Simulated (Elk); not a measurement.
Files that Elk wrote for P, in atomic units. All numbers below come from DFT, PBE, all-electron APW+lo, Dirac cores, scalar-relativistic bands in Elk 11.2.3 with local patches.

```xyz
2
Lattice="2.4247 0.0000 0.0000 0.0000 2.4385 0.0000 -0.0203 0.0000 4.8524" Properties=species:S:1:pos:R:3 pbc="T T T"
P     2.4196    0.0000    1.2159
P    -0.0152    0.0000    3.6365
```

The cell is the one relaxed in the Materials Project (mp-53), not relaxed further here; entries there can be hypothetical.

Settings: a Γ-centred 13×13×7 k mesh, Fermi–Dirac smearing of 0.0544 eV, R·Kmax = 8 on the mean sphere radius, lmax = 10, no spin polarisation; Elk's stock basis has no local orbital for empty d or f shells, so empty levels can lie too high; no run of a second program bears this one out, and levels, gaps and moments can depend on Elk's basis and start.

EFG.OUT

```
(electric field gradient tensor is in Cartesian coordinates)
Species :    1 (P), atom :    1
 EFG tensor :
 -0.2491809193E-01  0.1880037666E-16  0.6361404512E-02
  0.1880037666E-16 -0.2016846929E-01 -0.1635498740E-16
  0.6361404512E-02 -0.1635498740E-16  0.4508656122E-01
 trace :   0.1249000903E-15
 eigenvalues :
 -0.2549146399E-01 -0.2016846929E-01  0.4565993328E-01
Species :    1 (P), atom :    2
 EFG tensor :
 -0.2491809193E-01  0.2363808473E-16  0.6361404512E-02
  0.2363808473E-16 -0.2016846929E-01 -0.1399244590E-16
  0.6361404512E-02 -0.1399244590E-16  0.4508656122E-01
 trace :  -0.1665334537E-15
 eigenvalues :
 -0.2549146399E-01 -0.2016846929E-01  0.4565993328E-01
```

LINENGY.OUT

```
Species : 1 (P), atom : 1
 APW functions :
  l = 0, energy derivative = 0 :   0.1500000000    
  l = 1, energy derivative = 0 :   0.1500000000    
  l = 2, energy derivative = 0 :   0.1500000000    
  l = 3, energy derivative = 0 :   0.1500000000    
  l = 4, energy derivative = 0 :   0.1500000000    
  l = 5, energy derivative = 0 :   0.1500000000    
  l = 6, energy derivative = 0 :   0.1500000000    
  l = 7, energy derivative = 0 :   0.1500000000    
  l = 8, energy derivative = 0 :   0.1500000000    
  l = 9, energy derivative = 0 :   0.1500000000    
  l = 10, energy derivative = 0 :   0.1500000000    
 local-orbital functions :
  l.o. = 1, l = 0, energy derivative = 0 :   0.1500000000    
  l.o. = 1, l = 0, energy derivative = 1 :   0.1500000000    
  l.o. = 2, l = 1, energy derivative = 0 :   0.1500000000    
  l.o. = 2, l = 1, energy derivative = 1 :   0.1500000000    
  l.o. = 3, l = 0, energy derivative = 0 :   0.1500000000    
  l.o. = 3, l = 0, energy derivative = 0 :   0.3531761318    
Species : 1 (P), atom : 2
 APW functions :
  l = 0, energy derivative = 0 :   0.1500000000    
  l = 1, energy derivative = 0 :   0.1500000000    
  l = 2, energy derivative = 0 :   0.1500000000    
  l = 3, energy derivative = 0 :   0.1500000000    
  l = 4, energy derivative = 0 :   0.1500000000    
  l = 5, energy derivative = 0 :   0.1500000000    
  l = 6, energy derivative = 0 :   0.1500000000    
  l = 7, energy derivative = 0 :   0.1500000000    
  l = 8, energy derivative = 0 :   0.1500000000    
  l = 9, energy derivative = 0 :   0.1500000000    
  l = 10, energy derivative = 0 :   0.1500000000    
 local-orbital functions :
  l.o. = 1, l = 0, energy derivative = 0 :   0.1500000000    
  l.o. = 1, l = 0, energy derivative = 1 :   0.1500000000    
  l.o. = 2, l = 1, energy derivative = 0 :   0.1500000000    
  l.o. = 2, l = 1, energy derivative = 1 :   0.1500000000    
  l.o. = 3, l = 0, energy derivative = 0 :   0.1500000000    
  l.o. = 3, l = 0, energy derivative = 0 :   0.3531761318
```

EVALCORE.OUT

```
Species :    1 (P), atom :    1
 n =  1, l =  0, k =  1 :   -76.04464453    
 n =  2, l =  0, k =  1 :   -5.853216526    
 n =  2, l =  1, k =  1 :   -4.056472818    
 n =  2, l =  1, k =  2 :   -4.022784501    
Species :    1 (P), atom :    2
 n =  1, l =  0, k =  1 :   -76.04464453    
 n =  2, l =  0, k =  1 :   -5.853216526    
 n =  2, l =  1, k =  1 :   -4.056472818    
 n =  2, l =  1, k =  2 :   -4.022784501
```

Question: Convert the first atom's largest eigenvalue in EFG.OUT to Vzz in SI units.

Answer: Elk prints second derivatives of an electron's potential energy, so Vzz = −(0.0457) × 9.7174×10²¹ V/m² = -0.44×10²¹ V/m².

Question: The reference level, the Fermi level, lies at 0.37186 Ha. How far below it, in eV, is the 1s level of the first atom?

Answer: 2079.4 eV.

Time and hardware: the Elk run behind this (2 atoms in its input) took 1.9 min of wall time on one thread (processor not recorded). The command was `OMP_NUM_THREADS=1 elk`.
